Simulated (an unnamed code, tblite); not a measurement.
# BaSrO₂ with GFN2-xTB from a Python script

These are simulated results from tblite 0.8.0, not measurements. The cell began as a database structure and was relaxed with r2SCAN in plane waves (unnamed code). It may be hypothetical. All runs are without spin polarisation.

It is trigonal, R-3m (No. 166); conventional cell a = 3.776 Å, c = 18.620 Å, 19.16 Å³ an atom. Ba is surrounded by 6 O at 2.73 Å; Sr is surrounded by 6 O at 2.62 Å; O is surrounded by 3 Sr at 2.62 Å and 3 Ba at 2.73 Å.

tblite solves periodic systems at the zone centre alone, so the script builds a cluster of 3×3×1 conventional cells (108 atoms), which folds in a coarse mesh of k points.

Input script:

```python
import json
from ase import Atoms
from ase.build import make_supercell
from ase.units import Bohr, GPa, Hartree
from tblite.interface import Calculator

atoms = Atoms(['Ba', 'Sr', 'O', 'O'],
              cell=[[1.887911, 1.089986, 6.206697], [-1.887911, 1.089986, 6.206697], [0.0, -2.179971, 6.206697]],
              scaled_positions=[[-0.0, 0.0, -0.0], [0.5, 0.5, 0.5], [0.755184, 0.755184, 0.755184], [0.244816, 0.244816, 0.244816]],
              pbc=True)
cluster = make_supercell(atoms, [[3, -3, 0], [0, 3, -3], [1, 1, 1]])
calc = Calculator('GFN2-xTB', cluster.numbers, cluster.positions / Bohr, lattice=cluster.cell[:] / Bohr, periodic=cluster.pbc)
calc.set('temperature', 0.02 / Hartree)
calc.set('max-iter', 150)
res = calc.singlepoint()
levels = res.get('orbital-energies') * Hartree
nv = round(res.get('orbital-occupations').sum() / 2)
cells = len(cluster) // len(atoms)
out = {'energy_per_cell': res.get('energy') * Hartree / cells, 'homo': levels[nv - 1], 'lumo': levels[nv],
       'stress': (-res.get('virial') * Hartree / cluster.get_volume() / GPa).tolist(), 'charges': res.get('charges')[:len(atoms)].tolist(), 'electrons': 2 * nv / cells}
json.dump(out, open('results.json', 'w'))
for key, value in out.items():
    print(key, value)
```

Command: `python run.py`.

The log:

```
------------------------------------------------------------
  cycle        total energy    energy error   density error
------------------------------------------------------------
      1     -211.0277855079  -2.1121190E+02   5.7133887E-01
      2     -231.8452258263  -2.0817440E+01   5.0898481E-01
      3     -206.3620807427   2.5483145E+01   1.6576515E+00
      4     -224.6363330848  -1.8274252E+01   1.0062915E+00
      5     -241.5588180337  -1.6922485E+01   9.0749484E-01
      6     -218.3819026846   2.3176915E+01   1.4874088E+00
      7     -235.7447882666  -1.7362886E+01   1.0916578E+00
      8     -235.6761218338   6.8666433E-02   1.1376140E+00
      9     -247.6368343924  -1.1960713E+01   7.5389863E-01
     10     -247.4461863078   1.9064808E-01   8.1471565E-01
     11     -249.1524071121  -1.7062208E+00   5.0530898E-01
     12     -249.3076200856  -1.5521297E-01   3.6976749E-01
     13     -249.3159199429  -8.2998572E-03   2.2533846E-01
     14     -249.3866811437  -7.0761201E-02   2.0042401E-01
     15     -249.4495068700  -6.2825726E-02   1.5766923E-01
     16     -249.4555679463  -6.0610763E-03   1.1693387E-01
     17     -249.4573277815  -1.7598352E-03   1.1422072E-01
     18     -249.4559842796   1.3435018E-03   1.1095568E-01
     19     -249.4581815103  -2.1972307E-03   9.4306012E-02
     20     -249.4520994626   6.0820478E-03   5.7294474E-02
     21     -249.4609721295  -8.8726669E-03   4.3470411E-02
     22     -249.4609318180   4.0311448E-05   4.1006543E-02
     23     -249.4548853984   6.0464196E-03   3.5853946E-02
     24     -249.4496957149   5.1896835E-03   2.6044108E-02
     25     -249.4579743495  -8.2786346E-03   1.7874626E-02
     26     -249.4577090728   2.6527666E-04   1.7956790E-02
     27     -249.4595812891  -1.8722163E-03   9.4481425E-03
     28     -249.4620729650  -2.4916759E-03   4.7262860E-03
     29     -249.4624703155  -3.9735048E-04   4.7897199E-03
     30     -249.4621530159   3.1729956E-04   5.7237984E-03
     31     -249.4610349084   1.1181076E-03   8.4007127E-03
     32     -249.4613433948  -3.0848647E-04   8.1427988E-03
     33     -249.4613991193  -5.5724498E-05   8.0569238E-03
     34     -249.4609763353   4.2278404E-04   9.4142133E-03
     35     -249.4618436745  -8.6733921E-04   8.2903318E-03
     36     -249.4618809298  -3.7255304E-05   8.2316995E-03
     37     -249.4616835207   1.9740916E-04   8.5947818E-03
     38     -249.4625659840  -8.8246332E-04   7.5591604E-03
     39     -249.4631801003  -6.1411634E-04   6.3307525E-03
     40     -249.4632240322  -4.3931924E-05   6.1527711E-03
     41     -249.4633055371  -8.1504892E-05   5.8453961E-03
     42     -249.4634574767  -1.5193959E-04   5.1815203E-03
     43     -249.4634641445  -6.6677438E-06   5.1086313E-03
     44     -249.4634583216   5.8228346E-06   5.1411142E-03
     45     -249.4634909961  -3.2674482E-05   4.6029491E-03
     46     -249.4635149809  -2.3984770E-05   4.0133785E-03
     47     -249.4634946665   2.0314385E-05   4.1178896E-03
     48     -249.4634743280   2.0338476E-05   3.6432185E-03
     49     -249.4635140196  -3.9691585E-05   3.1988456E-03
     50     -249.4635182338  -4.2141762E-06   3.1698580E-03
     51     -249.4635428756  -2.4641789E-05   2.7584447E-03
     52     -249.4635811290  -3.8253462E-05   1.9204636E-03
     53     -249.4635915871  -1.0458117E-05   1.5897675E-03
     54     -249.4635917559  -1.6877249E-07   1.6074607E-03
     55     -249.4635992206  -7.4646595E-06   1.0687669E-03
     56     -249.4636003328  -1.1122767E-06   1.0227344E-03
     57     -249.4636011784  -8.4551834E-07   8.3865639E-04
     58     -249.4636018668  -6.8846958E-07   4.5261836E-04
     59     -249.4636023082  -4.4139867E-07   3.1837575E-04
     60     -249.4636024755  -1.6722629E-07   3.0977523E-04
     61     -249.4636012144   1.2610722E-06   2.8278620E-04
     62     -249.4636023291  -1.1146851E-06   1.9903044E-04
     63     -249.4636021924   1.3664163E-07   1.9896501E-04
     64     -249.4636002823   1.9100845E-06   2.0566664E-04
     65     -249.4636021926  -1.9102712E-06   1.7733969E-04
     66     -249.4636033709  -1.1783160E-06   1.5887523E-04
     67     -249.4636033641   6.7947781E-09   1.5570725E-04
     68     -249.4636045125  -1.1484069E-06   1.5754691E-04
     69     -249.4636045216  -9.0414858E-09   1.5764779E-04
     70     -249.4636047264  -2.0479553E-07   1.8648457E-04
     71     -249.4636048238  -9.7422401E-08   1.8361480E-04
     72     -249.4636048825  -5.8729427E-08   1.7218794E-04
     73     -249.4636048479   3.4681676E-08   1.8063360E-04
     74     -249.4636049081  -6.0276079E-08   1.7467683E-04
     75     -249.4636049088  -7.0903639E-10   1.7455640E-04
     76     -249.4636049422  -3.3341365E-08   1.8485494E-04
     77     -249.4636050313  -8.9080686E-08   1.7760853E-04
     78     -249.4636050455  -1.4285689E-08   1.7391103E-04
     79     -249.4636050456  -1.0200552E-10   1.7539588E-04
     80     -249.4636049894   5.6201884E-08   1.9375365E-04
     81     -249.4636050529  -6.3470623E-08   1.9830800E-04
     82     -249.4636050147   3.8220890E-08   2.1733289E-04
     83     -249.4636050255  -1.0830433E-08   2.3694957E-04
     84     -249.4636051362  -1.1072299E-07   1.8642841E-04
     85     -249.4636050924   4.3808370E-08   2.0925280E-04
     86     -249.4636051109  -1.8477948E-08   1.8962303E-04
     87     -249.4636051571  -4.6232827E-08   1.5558839E-04
     88     -249.4636051101   4.7058677E-08   1.4441248E-04
     89     -249.4636052398  -1.2972455E-07   8.1184715E-05
     90     -249.4636052552  -1.5422501E-08   5.3019994E-05
     91     -249.4636052526   2.6249438E-09   5.2863239E-05
     92     -249.4636052512   1.3945112E-09   4.9648817E-05
     93     -249.4636052599  -8.6908756E-09   4.5450467E-05
     94     -249.4636052588   1.1160353E-09   4.3390912E-05
     95     -249.4636052617  -2.9517935E-09   4.1631683E-05
     96     -249.4636052626  -8.4756380E-10   4.1393497E-05
     97     -249.4636052605   2.0583855E-09   4.1997029E-05
     98     -249.4636052629  -2.3314612E-09   4.2357825E-05
     99     -249.4636052654  -2.5707152E-09   3.8361171E-05
    100     -249.4636052696  -4.2009276E-09   3.4337689E-05
    101     -249.4636052698  -1.2860824E-10   3.4368356E-05
    102     -249.4636052710  -1.2734063E-09   3.0310858E-05
    103     -249.4636052711  -3.3679726E-11   3.0280752E-05
    104     -249.4636052708   2.9808689E-10   3.0163825E-05
    105     -249.4636052710  -2.1879032E-10   2.6768680E-05
    106     -249.4636052708   1.5137402E-10   2.6867039E-05
    107     -249.4636052703   5.0616222E-10   2.5621555E-05
    108     -249.4636052728  -2.5087559E-09   2.3343831E-05
    109     -249.4636052726   2.4667202E-10   2.3428577E-05
    110     -249.4636052760  -3.3946037E-09   1.8506166E-05
------------------------------------------------------------

energy_per_cell -251.41668378501586
homo -12.751641631243192
lumo -12.750113590663972
stress [[-12.86846885730788, -0.00019803408331830233, 6.808419556734907e-07], [-0.00019803408331860775, -12.868688930395496, 3.216381116120214e-06], [6.808419556121048e-07, 3.216381116061215e-06, -15.088115442639806]]
charges [0.34853864066974116, 0.6350721258904185, -0.491802906602973, -0.4918026669195854]
electrons 16.0
```

The cycle table is in hartree for the whole cluster, and the lines after it are in eV (the energy for one cell). The printed stress is in GPa and positive in compression, and the pressure is its mean diagonal.

GFN2-xTB gives no gap at the points read. On the same cell, plane-wave PBE (unnamed code, 8×8×8 k points and the special points) gives a gap of 2.65 eV and r2SCAN a gap of 3.03 eV; on shared hosts these took about 7.9 and 18 core-seconds on the 4-atom cell. Spin-orbit coupling, left out in all these runs, can cut or reorder the gap by tenths of an eV, up to about 1 eV with Pb or Bi. This method closes a gap that PBE finds, a failure in kind.

The same script was run on cells scaled at fixed shape and fractional coordinates:

| volume (Å³/atom) | energy (meV/atom) | pressure (GPa, positive in compression) | gap (eV) |
| --- | --- | --- | --- |
| 16.86 | -186.2 | -12.27 | 0.13 |
| 18.01 | -95.8 | -13.10 | 0.01 |
| 19.16 | 0.0 | -13.61 | 0.00 |
| 20.31 | 98.4 | -13.86 | 0.00 |
| 21.46 | 197.9 | -13.84 | 0.00 |

The minimum lies beyond the smallest of these volumes.

xTB was fitted mostly to molecules, and a small cluster samples few k points, so gaps, pressures and kinks along a curve can be far from a solid's.

The runs are scalar-relativistic, without spin-orbit coupling.
